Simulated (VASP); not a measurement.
# AlPt (P2_13) in VASP: further runs, part 2 of 4

VASP 6.6.1. Earlier steps stand in the parts before.

## Step 3: Band structure, PBE

File POSCAR:

```
AlPt
1.0
    4.8789320700      0.0000000000      0.0000000000
    0.0000000000      4.8789320700      0.0000000000
    0.0000000000      0.0000000000      4.8789320700
Pt Al
4 4
Direct
    0.8449369400      0.6550630600      0.3449369400
    0.6550630600      0.3449369400      0.8449369400
    0.3449369400      0.8449369400      0.6550630600
    0.1550630600      0.1550630600      0.1550630600
    0.1559679000      0.3440321000      0.6559679000
    0.3440321000      0.6559679000      0.1559679000
    0.6559679000      0.1559679000      0.3440321000
    0.8440321000      0.8440321000      0.8440321000
```

File INCAR.step1:

```
SYSTEM = AlPt
PREC = Accurate
ENCUT = 600
EDIFF = 1E-7
ISMEAR = -1
SIGMA = 0.05
LREAL = .False.
LASPH = .True.
NELM = 100
ALGO = Fast
ISIF = 2
LWAVE = .False.
LCHARG = .True.
LMAXMIX = 4
GGA = PE
```

File KPOINTS.step1:

```
regular mesh
0
Gamma
  5 5 5
  0 0 0
```

File INCAR.step2:

```
SYSTEM = AlPt
PREC = Accurate
ENCUT = 600
EDIFF = 1E-7
ISMEAR = 0
SIGMA = 0.05
LREAL = .False.
LASPH = .True.
NELM = 100
ALGO = Fast
ISIF = 2
LWAVE = .False.
LCHARG = .False.
LMAXMIX = 4
GGA = PE
ICHARG = 11
```

File KPOINTS.step2:

```
path GXMGRX,MR
10
line-mode
reciprocal
 0.0000000000  0.0000000000  0.0000000000  G
 0.0000000000  0.5000000000  0.0000000000  X

 0.0000000000  0.5000000000  0.0000000000  X
 0.5000000000  0.5000000000  0.0000000000  M

 0.5000000000  0.5000000000  0.0000000000  M
 0.0000000000  0.0000000000  0.0000000000  G

 0.0000000000  0.0000000000  0.0000000000  G
 0.5000000000  0.5000000000  0.5000000000  R

 0.5000000000  0.5000000000  0.5000000000  R
 0.0000000000  0.5000000000  0.0000000000  X

 0.5000000000  0.5000000000  0.0000000000  M
 0.5000000000  0.5000000000  0.5000000000  R
```

Potentials or basis: VASP PAW PBE potentials, release 64 (Pt, Al).

On the command line:

```
cat potpaw_PBE.64/Pt/POTCAR potpaw_PBE.64/Al/POTCAR > POTCAR
cp INCAR.step1 INCAR
cp KPOINTS.step1 KPOINTS
mpirun -np 1 vasp_std > vasp.out
cp INCAR.step2 INCAR
cp KPOINTS.step2 KPOINTS
mpirun -np 1 vasp_std > vasp.out
```

OUTCAR:

```text
SYSTEM = AlPt
   PREC = Accurate
   ENCUT = 600
   EDIFF = 1E-7
   ISMEAR = 0
   LREAL = .False.
   LASPH = .True.
   NELM = 100
   ISIF = 2
   GGA = PE
   ICHARG = 11

 ion  position               nearest neighbor table
   1  0.845  0.655  0.345-   6 2.60   7 2.60   8 2.60   7 2.61   8 2.61   6 2.61   5 2.63   2 3.02
                             2 3.02   3 3.02   4 3.02   3 3.02   4 3.02
   2  0.655  0.345  0.845-   5 2.60   7 2.60   8 2.60   5 2.61   7 2.61   8 2.61   6 2.63   1 3.02
                             1 3.02   3 3.02   3 3.02   4 3.02   4 3.02
   3  0.345  0.845  0.655-   5 2.60   6 2.60   8 2.60   6 2.61   5 2.61   8 2.61   7 2.63   1 3.02
                             4 3.02   2 3.02   2 3.02   1 3.02   4 3.02
   4  0.155  0.155  0.155-   5 2.60   6 2.60   7 2.60   7 2.61   6 2.61   5 2.61   8 2.63   2 3.02
                             3 3.02   1 3.02   3 3.02   1 3.02   2 3.02
   5  0.156  0.344  0.656-   2 2.60   3 2.60   4 2.60   3 2.61   4 2.61   2 2.61   1 2.63   8 3.02
                             6 3.02   6 3.02   8 3.02   7 3.02   7 3.02
   6  0.344  0.656  0.156-   1 2.60   3 2.60   4 2.60   1 2.61   3 2.61   4 2.61   2 2.63   8 3.02
                             5 3.02   5 3.02   7 3.02   7 3.02   8 3.02
   7  0.656  0.156  0.344-   1 2.60   2 2.60   4 2.60   2 2.61   1 2.61   4 2.61   3 2.63   8 3.02
                             8 3.02   5 3.02   6 3.02   6 3.02   5 3.02
   8  0.844  0.844  0.844-   1 2.60   2 2.60   3 2.60   3 2.61   2 2.61   1 2.61   4 2.63   5 3.02
                             6 3.02   7 3.02   7 3.02   5 3.02   6 3.02

  LATTYP: Found a simple cubic cell.
 ALAT       =     4.8789320700

  Lattice vectors:

 A1 = (   4.8789320700,   0.0000000000,   0.0000000000)
 A2 = (   0.0000000000,   4.8789320700,   0.0000000000)
 A3 = (   0.0000000000,   0.0000000000,   4.8789320700)

Analysis of symmetry for initial positions (statically):
=====================================================================
 Subroutine PRICEL returns:
 Original cell was already a primitive cell.

 Routine SETGRP: Setting up the symmetry group for a
 simple cubic supercell.

 Subroutine GETGRP returns: Found 12 space group operations
 (whereof  3 operations were pure point group operations)
 out of a pool of 48 trial point group operations.

The static configuration has the point symmetry C_3 .
[... 144 lines left out ...]
   AEXX    =    0.0000 exact exchange contribution
   IVDW    =     0    specifies the selected vdW correction
   LEPSILON=     F    determine dielectric tensor
   LRPA    =     F    only Hartree local field effects (RPA)
 non-spin polarized calculation
 RMM-DIIS sequential band-by-band and
 Gauss-broadening in eV      SIGMA  =   0.05
  energy-cutoff  :      600.00
  volume of cell :      116.14
 maximum number of plane-waves:      3912
 NGX is ok and might be reduce to    40

 number of electron      52.0000008 magnetization

 Free energy of the ion-electron system (eV)
  ---------------------------------------------------
  ext. energy  EPLUGINS =         0.00000000
  ---------------------------------------------------
  free energy    TOTEN  =       -47.77867855 eV

  energy without entropy =      -47.77567959  energy(sigma->0) =      -47.77717907

 E-fermi :  10.4380     XC(G=0): -12.1640

 val. band max:       10.4030734985   @ k =   0.1111   0.1111   0.0000
 cond. band min:      10.4479116930   @ k =   0.5000   0.5000   0.1111
 fundamental gap:      0.0448381944
 Fermi energy:        10.4379879287

 k-point     1 :       0.0000    0.0000    0.0000
  band No.  band energies     occupation
      1      -0.6854      2.00000
      2       3.6082      2.00000
      3       3.6082      2.00000
      4       3.6082      2.00000
      5       5.0882      2.00000
      6       5.0882      2.00000
[... 805 lines left out ...]
     30      13.7890      0.00000
     31      14.1917      0.00000

 [... further k-points ...]
[... 5 lines left out ...]
  --------------------------------------------------------------------------------------
  -------------------------------------------------------------------------------------
  Total        6.3970013      6.3970013      6.3970013     -0.0000000     -0.0000000     -0.0000000
  in kB       88.2495919     88.2495919     88.2495919     -0.0000000     -0.0000000     -0.0000000
  external PRESSURE =      88.2495919 kB  Pullay stress =       0.0000000 kB

 VOLUME and BASIS-vectors are now :
 -----------------------------------------------------------------------------
  energy-cutoff  :      600.00
  volume of cell :      116.14
      direct lattice vectors                 reciprocal lattice vectors
     4.878932070  0.000000000  0.000000000     0.204962886  0.000000000  0.000000000
     0.000000000  4.878932070  0.000000000     0.000000000  0.204962886  0.000000000
     0.000000000  0.000000000  4.878932070     0.000000000  0.000000000  0.204962886

 POSITION                                       TOTAL-FORCE (eV/Angst)
 -----------------------------------------------------------------------------------
      4.12239      3.19601      1.68292        -0.067219      0.067219     -0.067219
      3.19601      1.68292      4.12239         0.067219     -0.067219     -0.067219
      1.68292      4.12239      3.19601        -0.067219     -0.067219      0.067219
      0.75654      0.75654      0.75654         0.067219      0.067219      0.067219
      0.76096      1.67851      3.20042        -0.025026      0.025026     -0.025026
      1.67851      3.20042      0.76096         0.025026     -0.025026     -0.025026
      3.20042      0.76096      1.67851        -0.025026     -0.025026      0.025026
      4.11798      4.11798      4.11798         0.025026      0.025026      0.025026
 -----------------------------------------------------------------------------------
    total drift:                               -0.000000     -0.000000      0.000000

  FREE ENERGIE OF THE ION-ELECTRON SYSTEM (eV)
  ---------------------------------------------------
  free  energy   TOTEN  =       -47.7786785496 eV

  energy  without entropy=      -47.7756795920  energy(sigma->0) =      -47.77717907
```

OUTCAR.step1:

```text
SYSTEM = AlPt
   PREC = Accurate
   ENCUT = 600
   EDIFF = 1E-7
   ISMEAR = -1
   LREAL = .False.
   LASPH = .True.
[... 614 lines left out ...]
      1.67851      3.20042      0.76096         0.014418     -0.014418     -0.014418
      3.20042      0.76096      1.67851        -0.014418     -0.014418      0.014418
      4.11798      4.11798      4.11798         0.014418      0.014418      0.014418
 -----------------------------------------------------------------------------------
    total drift:                               -0.000000     -0.000000      0.000000

  FREE ENERGIE OF THE ION-ELECTRON SYSTEM (eV)
  ---------------------------------------------------
  free  energy   TOTEN  =       -47.6642295711 eV

  energy  without entropy=      -47.6527346746  energy(sigma->0) =      -47.65848212
```

OSZICAR.step1:

```text
N       E                     dE             d eps       ncg     rms          rms(c)
DAV:   1     0.273616632192E+03    0.27362E+03   -0.26648E+04   682   0.173E+03
DAV:   2    -0.355927842394E+02   -0.30921E+03   -0.29692E+03   759   0.302E+02
DAV:   3    -0.500448918146E+02   -0.14452E+02   -0.14217E+02   876   0.554E+01
[... 13 lines left out ...]
RMM:  17    -0.476642310950E+02    0.59177E-06   -0.57546E-07   664   0.334E-03    0.131E-02
RMM:  18    -0.476642299731E+02    0.11219E-05   -0.15514E-06   756   0.576E-03    0.546E-03
RMM:  19    -0.476642298228E+02    0.15030E-06   -0.27941E-07   456   0.202E-03    0.450E-03
RMM:  20    -0.476642296012E+02    0.22157E-06   -0.65915E-07   684   0.339E-03    0.119E-03
RMM:  21    -0.476642295711E+02    0.30088E-07   -0.17722E-07   422   0.170E-03
   1 F= -.47664230E+02 E0= -.47658482E+02  d E =-.114949E-01
```

Run time: 3.8 min. Hardware: 1 thread of Intel Xeon Platinum 8488C (Sapphire Rapids), shared host; peak memory 0.37 GiB.

What came out:

```
Band gap along the path : none (metal or under the smearing width)
```

Levels at the corners of the path, in eV from the Fermi level:
| point | band 22 | band 23 | band 24 | band 25 | band 26 | band 27 | band 28 | band 29 | band 30 | band 31 |
| --- | --- | --- | --- | --- | --- | --- | --- | --- | --- | --- |
| Γ | -1.77 | -1.77 | -1.77 | -0.26 | -0.26 | -0.26 | 4.15 | 4.15 | 4.16 | 4.34 |
| X | -2.35 | -1.54 | -1.54 | -0.71 | -0.71 | 1.20 | 1.20 | 2.67 | 2.67 | 4.45 |
| X | -2.35 | -1.54 | -1.54 | -0.71 | -0.71 | 1.20 | 1.20 | 2.67 | 2.67 | 4.45 |
| M | -2.42 | -2.22 | -2.22 | 0.33 | 0.33 | 1.26 | 1.26 | 2.76 | 2.77 | 3.19 |
| M | -2.42 | -2.22 | -2.22 | 0.33 | 0.33 | 1.26 | 1.26 | 2.76 | 2.77 | 3.19 |
| Γ | -1.77 | -1.77 | -1.77 | -0.26 | -0.26 | -0.26 | 4.15 | 4.15 | 4.24 | 4.32 |
| Γ | -1.77 | -1.77 | -1.77 | -0.26 | -0.26 | -0.26 | 4.15 | 4.15 | 4.16 | 4.32 |
| R | -2.52 | -2.52 | -2.52 | -0.84 | -0.84 | -0.84 | -0.84 | 6.48 | 6.48 | 6.48 |
| R | -2.52 | -2.52 | -2.52 | -0.84 | -0.84 | -0.84 | -0.84 | 6.48 | 6.48 | 6.48 |
| X | -2.35 | -1.54 | -1.54 | -0.71 | -0.71 | 1.20 | 1.20 | 2.67 | 2.67 | 4.45 |
| M | -2.42 | -2.22 | -2.22 | 0.33 | 0.33 | 1.26 | 1.26 | 2.76 | 2.77 | 3.19 |
| R | -2.52 | -2.52 | -2.52 | -0.84 | -0.84 | -0.84 | -0.84 | 6.48 | 6.48 | 6.48 |

Caveat: the log is that of the step along the path at fixed density, whose energy, stress, charges and moments have no meaning; spin-orbit coupling is left out, which moves the levels of the heavy elements.

## Step 4: Band structure, PBE

POSCAR is that of step 3.

INCAR.step1 is that of step 3.

KPOINTS.step1 is that of step 3.

INCAR.step2 is that of step 3.

KPOINTS.step2 is that of step 3.

Potentials or basis: VASP PAW PBE potentials, release 64 (Pt_sv_GW, Al_GW).

On the command line:

```
cat potpaw_PBE.64/Pt_sv_GW/POTCAR potpaw_PBE.64/Al_GW/POTCAR > POTCAR
cp INCAR.step1 INCAR
cp KPOINTS.step1 KPOINTS
mpirun -np 1 vasp_std > vasp.out
cp INCAR.step2 INCAR
cp KPOINTS.step2 KPOINTS
mpirun -np 1 vasp_std > vasp.out
```

OUTCAR:

```text
SYSTEM = AlPt
   PREC = Accurate
   ENCUT = 600
   EDIFF = 1E-7
   ISMEAR = 0
   LREAL = .False.
   LASPH = .True.
   NELM = 100
   ISIF = 2
   GGA = PE
   ICHARG = 11

 ion  position               nearest neighbor table
   1  0.845  0.655  0.345-   6 2.60   7 2.60   8 2.60   7 2.61   8 2.61   6 2.61   5 2.63   2 3.02
                             2 3.02   3 3.02   4 3.02   3 3.02   4 3.02
   2  0.655  0.345  0.845-   5 2.60   7 2.60   8 2.60   5 2.61   7 2.61   8 2.61   6 2.63   1 3.02
                             1 3.02   3 3.02   3 3.02   4 3.02   4 3.02
   3  0.345  0.845  0.655-   5 2.60   6 2.60   8 2.60   6 2.61   5 2.61   8 2.61   7 2.63   1 3.02
                             4 3.02   2 3.02   2 3.02   1 3.02   4 3.02
   4  0.155  0.155  0.155-   5 2.60   6 2.60   7 2.60   7 2.61   6 2.61   5 2.61   8 2.63   2 3.02
                             3 3.02   1 3.02   3 3.02   1 3.02   2 3.02
   5  0.156  0.344  0.656-   2 2.60   3 2.60   4 2.60   3 2.61   4 2.61   2 2.61   1 2.63
   6  0.344  0.656  0.156-   1 2.60   3 2.60   4 2.60   1 2.61   3 2.61   4 2.61   2 2.63
   7  0.656  0.156  0.344-   1 2.60   2 2.60   4 2.60   2 2.61   1 2.61   4 2.61   3 2.63
   8  0.844  0.844  0.844-   1 2.60   2 2.60   3 2.60   3 2.61   2 2.61   1 2.61   4 2.63

  LATTYP: Found a simple cubic cell.
 ALAT       =     4.8789320700

  Lattice vectors:

 A1 = (   4.8789320700,   0.0000000000,   0.0000000000)
 A2 = (   0.0000000000,   4.8789320700,   0.0000000000)
 A3 = (   0.0000000000,   0.0000000000,   4.8789320700)

Analysis of symmetry for initial positions (statically):
=====================================================================
 Subroutine PRICEL returns:
 Original cell was already a primitive cell.

 Routine SETGRP: Setting up the symmetry group for a
 simple cubic supercell.

 Subroutine GETGRP returns: Found 12 space group operations
 (whereof  3 operations were pure point group operations)
 out of a pool of 48 trial point group operations.

The static configuration has the point symmetry C_3 .
 The point group associated with its full space group is T   .

[... 137 lines left out ...]
  Fermi-wavevector in a.u.,A,eV,Ry     =   1.469523  2.776996 29.381766  2.159499
  Thomas-Fermi vector in A             =   2.584890
   LORBIT       =      0    0 simple, 1 ext, 2 COOP (PROOUT), +10 PAW based schemes
   GGA     = PE    functional components
   LHFCALC =     F    Hartree Fock is set to
   AEXX    =    0.0000 exact exchange contribution
   IVDW    =     0    specifies the selected vdW correction
   LEPSILON=     F    determine dielectric tensor
   LRPA    =     F    only Hartree local field effects (RPA)
 non-spin polarized calculation
 RMM-DIIS sequential band-by-band and
 Gauss-broadening in eV      SIGMA  =   0.05
  energy-cutoff  :      600.00
  volume of cell :      116.14
 maximum number of plane-waves:      3912
 NGX is ok and might be reduce to    40

 number of electron      83.9999995 magnetization

 Free energy of the ion-electron system (eV)
  ---------------------------------------------------
  ext. energy  EPLUGINS =         0.00000000
  ---------------------------------------------------
  free energy    TOTEN  =       -47.70621361 eV

  energy without entropy =      -47.70333137  energy(sigma->0) =      -47.70477249

 E-fermi :   9.4450     XC(G=0): -12.4763

 val. band max:        9.4106922090   @ k =   0.1111   0.1111   0.0000
 cond. band min:       9.4550759137   @ k =   0.5000   0.5000   0.1111
 fundamental gap:      0.0443837047
 Fermi energy:         9.4449592181

 k-point     1 :       0.0000    0.0000    0.0000
  band No.  band energies     occupation
      1     -89.2918      2.00000
      2     -89.2859      2.00000
      3     -89.2859      2.00000
      4     -89.2859      2.00000
      5     -43.5142      2.00000
      6     -43.5142      2.00000
[... 1261 lines left out ...]
     49      13.6703      0.00000
     50      14.8835      0.00000

 [... further k-points ...]
[... 5 lines left out ...]
  --------------------------------------------------------------------------------------
  -------------------------------------------------------------------------------------
  Total        7.1723554      7.1723554      7.1723554      0.0000000     -0.0000000      0.0000000
  in kB       98.9459600     98.9459600     98.9459600      0.0000000     -0.0000000      0.0000000
  external PRESSURE =      98.9459600 kB  Pullay stress =       0.0000000 kB

 VOLUME and BASIS-vectors are now :
 -----------------------------------------------------------------------------
  energy-cutoff  :      600.00
  volume of cell :      116.14
      direct lattice vectors                 reciprocal lattice vectors
     4.878932070  0.000000000  0.000000000     0.204962886  0.000000000  0.000000000
     0.000000000  4.878932070  0.000000000     0.000000000  0.204962886  0.000000000
     0.000000000  0.000000000  4.878932070     0.000000000  0.000000000  0.204962886

 POSITION                                       TOTAL-FORCE (eV/Angst)
 -----------------------------------------------------------------------------------
      4.12239      3.19601      1.68292        -0.071581      0.071581     -0.071581
      3.19601      1.68292      4.12239         0.071581     -0.071581     -0.071581
      1.68292      4.12239      3.19601        -0.071581     -0.071581      0.071581
      0.75654      0.75654      0.75654         0.071581      0.071581      0.071581
      0.76096      1.67851      3.20042        -0.024497      0.024497     -0.024497
      1.67851      3.20042      0.76096         0.024497     -0.024497     -0.024497
      3.20042      0.76096      1.67851        -0.024497     -0.024497      0.024497
      4.11798      4.11798      4.11798         0.024497      0.024497      0.024497
 -----------------------------------------------------------------------------------
    total drift:                               -0.000000     -0.000000     -0.000000

  FREE ENERGIE OF THE ION-ELECTRON SYSTEM (eV)
  ---------------------------------------------------
  free  energy   TOTEN  =       -47.7062136065 eV

  energy  without entropy=      -47.7033313717  energy(sigma->0) =      -47.70477249
```

OSZICAR.step1:

```text
N       E                     dE             d eps       ncg     rms          rms(c)
DAV:   1     0.972656917113E+03    0.97266E+03   -0.60652E+04  1300   0.192E+03
DAV:   2     0.290968931220E+02   -0.94356E+03   -0.91238E+03  1214   0.607E+02
DAV:   3    -0.536894207076E+02   -0.82786E+02   -0.81143E+02  1512   0.149E+02
[... 14 lines left out ...]
RMM:  18    -0.475904845127E+02   -0.15592E-05   -0.13471E-05  1569   0.816E-03    0.227E-02
RMM:  19    -0.475904850533E+02   -0.54060E-06   -0.56998E-06  1207   0.471E-03    0.147E-02
RMM:  20    -0.475904852788E+02   -0.22551E-06   -0.27538E-06  1061   0.284E-03    0.271E-03
RMM:  21    -0.475904854152E+02   -0.13634E-06   -0.12965E-06   826   0.176E-03    0.996E-04
RMM:  22    -0.475904854762E+02   -0.61063E-07   -0.64096E-07   723   0.110E-03
   1 F= -.47590485E+02 E0= -.47584702E+02  d E =-.115679E-01
```

Run time: 12 min. Hardware: 1 thread of Intel Xeon Platinum 8488C (Sapphire Rapids), shared host; peak memory 0.47 GiB.

What came out:

```
Band gap along the path : none (metal or under the smearing width)
```

Levels at the corners of the path, in eV from the Fermi level:
```csv
point,band 38,band 39,band 40,band 41,band 42,band 43,band 44,band 45,band 46,band 47
Γ,-1.77,-1.77,-1.77,-0.26,-0.26,-0.26,4.15,4.15,4.15,4.33
X,-2.35,-1.54,-1.54,-0.71,-0.71,1.20,1.20,2.67,2.67,4.46
X,-2.35,-1.54,-1.54,-0.71,-0.71,1.20,1.20,2.67,2.67,4.46
M,-2.43,-2.23,-2.23,0.33,0.33,1.26,1.26,2.77,2.77,3.19
M,-2.43,-2.23,-2.23,0.33,0.33,1.26,1.26,2.77,2.77,3.19
Γ,-1.77,-1.77,-1.77,-0.26,-0.26,-0.26,4.15,4.15,4.16,4.33
Γ,-1.77,-1.77,-1.77,-0.26,-0.26,-0.26,4.15,4.15,4.15,4.33
R,-2.52,-2.52,-2.52,-0.85,-0.85,-0.85,-0.85,6.48,6.48,6.48
R,-2.52,-2.52,-2.52,-0.85,-0.85,-0.85,-0.85,6.48,6.48,6.48
X,-2.35,-1.54,-1.54,-0.71,-0.71,1.20,1.20,2.67,2.67,4.46
M,-2.43,-2.23,-2.23,0.33,0.33,1.26,1.26,2.77,2.77,3.19
R,-2.52,-2.52,-2.52,-0.85,-0.85,-0.85,-0.85,6.48,6.48,6.49
```

Caveat: the log is that of the step along the path at fixed density, whose energy, stress, charges and moments have no meaning; spin-orbit coupling is left out, which moves the levels of the heavy elements.

[end of part 2 of 4]
